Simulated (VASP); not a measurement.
## TaSe2: band structure with AM05

Crystal: TaSe2.

```
Ta Se
1.0
     3.50985    0.00000    0.00000
    -1.75492    3.03962    0.00000
     0.00000    0.00000    6.59960
Ta Se
1 2
Direct
  0.00000 0.00000 0.00000
  0.33333 0.66667 0.24661
  0.66667 0.33333 0.75339
```

The cell is a database's computed one.

| Quantity | Value |
| --- | --- |
| Program | VASP 6.6.1 |
| Task | band structure |
| Functional | AM05 |
| Potentials or basis | VASP PAW PBE potentials, release 64 (Ta_pv, Se) |
| Cutoff | 520 eV |
| k mesh | 9 × 9 × 4 |
| Occupations | fermi-dirac, width 0.05 eV |
| Spin | no spin polarisation |
| Further INCAR settings | ALGO = Fast; EDIFF = 1e-07 |

```json
{
 "Band gap along the path": "none (metal or under the smearing width)"
}
```

Levels at the corners of the path, in eV from the Fermi level:
```tsv
point	band 8	band 9	band 10	band 11	band 12	band 13	band 14	band 15
Γ	-3.21	-1.28	-0.10	-0.10	-0.04	0.15	0.15	3.90
M	-3.96	-3.28	-3.01	-1.64	-0.87	2.09	2.58	3.70
M	-3.96	-3.28	-3.01	-1.64	-0.87	2.09	2.58	3.70
K	-4.84	-3.38	-3.38	-3.08	1.22	1.78	1.78	3.60
K	-4.84	-3.38	-3.38	-3.08	1.22	1.78	1.78	3.60
Γ	-3.21	-1.28	-0.10	-0.10	-0.04	0.15	0.15	3.90
Γ	-3.21	-1.28	-0.10	-0.10	-0.04	0.15	0.15	3.90
A	-3.19	-3.14	-0.19	-0.19	0.14	0.14	0.69	4.12
A	-3.19	-3.14	-0.19	-0.19	0.14	0.14	0.69	4.12
L	-3.94	-3.37	-2.15	-1.45	-1.16	2.09	2.57	4.12
L	-3.94	-3.37	-2.15	-1.45	-1.16	2.09	2.57	4.15
H	-4.90	-3.45	-3.20	-3.20	1.25	1.26	1.26	4.47
H	-4.90	-3.45	-3.20	-3.20	1.25	1.26	1.26	4.47
A	-3.19	-3.14	-0.19	-0.19	0.14	0.14	0.69	4.12
L	-3.94	-3.37	-2.15	-1.45	-1.16	2.09	2.57	4.17
M	-3.96	-3.28	-3.01	-1.64	-0.87	2.09	2.58	3.70
K	-4.84	-3.38	-3.38	-3.08	1.22	1.78	1.78	3.60
H	-4.90	-3.45	-3.20	-3.20	1.25	1.26	1.26	4.47
```

It took 2.2 min on 1 thread of Intel(R) Xeon(R) Platinum 8488C (Sapphire Rapids) (shared host), peak memory 0.33 GiB.

Caveat: the log is that of the step along the path at fixed density, whose energy, stress, charges and moments have no meaning; spin-orbit coupling is left out, which moves the levels of the heavy elements.
